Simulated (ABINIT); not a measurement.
HgS:

```
CELL_PARAMETERS angstrom
0.00000 2.92585 2.92585
2.92585 0.00000 2.92585
2.92585 2.92585 0.00000
ATOMIC_POSITIONS crystal
Hg 0.00000 0.00000 0.00000
S 0.75000 0.75000 0.75000
```

Measurements of this composition are mostly on another form, of space group No. 152.

Base run:

```yaml
Program: ABINIT 10.8.3 (patched build)
Functional: AM05
Potentials_or_basis: JTH PAW PBE v2.0
Cutoff: 544 eV
k_mesh: 8 × 8 × 8
Occupations: fermi-dirac, width 0.05 eV
Spin: no spin polarisation
```

Its results: band gap on the k mesh none (metal or under the smearing width); pressure 1.4 GPa.

**Question.** The run is repeated on the same cell with these changes: functional from AM05 to BP86; potentials or basis from JTH PAW PBE v2.0 to PseudoDojo NC SR PBE v0.4.1 standard; cutoff from 544 eV to 898 eV; valence electrons from 18 to 26. What comes out?

**Answer.** Band gap on the k mesh none (metal or under the smearing width); pressure 4.6 GPa.

Caveats: spin-orbit coupling is left out, which moves the levels of the heavy elements; the PAW data sets were made with another functional, which shifts forces and pressure a little (some runs); the potentials were made for another functional, which shifts forces and pressure (some runs).

Wall times with 2 atoms in the input: AM05 band structure, 2 min; BP86 band structure, 4.6 min. They ran on one thread of Arm Neoverse V1. Launch command: `abinit run.abi > log 2>&1`. This isn't a like-for-like benchmark. The hosts were shared, so the times are rough.
